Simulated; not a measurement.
## TiS2: stiffness from a series of strains

```yaml
crystal:
  lattice:
    - [3.41200, 0.00000, 0.00000]
    - [-1.70600, 2.95488, 0.00000]
    - [0.00000, 0.00000, 5.69500]
  atoms:
    - { symbol: Ti, position: [0.00000, 0.00000, 0.00000] }
    - { symbol: S, position: [0.33333, 0.66667, 0.25000] }
    - { symbol: S, position: [0.66667, 0.33333, 0.75000] }
```

Atoms are numbered in the order listed.

Conventional cell: a = 3.412 Å, b = 3.412 Å, c = 5.695 Å, α = 90.00°, β = 90.00°, γ = 120.00°. Ti (atom 1) has 6 S at 2.43 Å as nearest neighbours. Around S (atom 2) lie 3 Ti at 2.43 Å.

The geometry is COD entry 1537865, unchecked; take it as a test cell. It is an old determination, and later ones may differ.

Level of theory: DFT, PBEsol, all-electron LAPW, scalar-relativistic.

Settings: a Γ-centred 14×14×7 k mesh, Fermi–Dirac smearing of 0.05 eV, basis error target 1 meV/atom, no spin polarisation.

The strain is applied along the Cartesian axes of the cell as listed (the other components stay zero). Fractional coordinates are held (clamped ions).

σ is the change of stress from the unstrained cell, whose pressure is -3.54 GPa (positive in compression); in σ tension is positive, so slopes are stress–strain coefficients at that pressure. In a metal the k mesh adds noise.

Only quantities that a quadratic follows smoothly over the whole series are listed; rougher ones are left out.

| εxx = εyy | σzz (GPa) | σxx (GPa) |
| --- | --- | --- |
| -0.0300 | -4.46 | -7.22 |
| -0.0200 | -2.82 | -4.59 |
| -0.0100 | -1.34 | -2.19 |
| 0.0000 | 0.00 | 0.00 |
| 0.0200 | 2.27 | 3.84 |
| 0.0300 | 3.21 | 5.53 |

Problem. Fit the series and read off the stiffness at zero strain.

Solution. Least-squares fits y = p0 + p1 x + p2 x² to the rows give σzz (GPa): p1 = 128, p2 = -700; σxx (GPa): p1 = 212, p2 = -950. So C13 + C23 = 128 GPa and C11 + C12 = 212 GPa, for these axes.

Problem. One run, at εxx = εyy = 0.0100, is withheld. Predict its row.

Solution. The fits give 1.21, 2.03; the run gave 1.20, 2.00.

Run times: 7 timed runs behind this (inputs of 3 atoms) took 23 to 58 s of wall time each (median 48 s), on one thread of various Arm Neoverse and Intel Xeon processors. Launch command: `dft run input.yaml --threads 1 --pin off --max-ram 6144MiB --backend cpu --events-out ev --progress --plain --runs-dir out`. The hosts were shared, and the program was a development build.
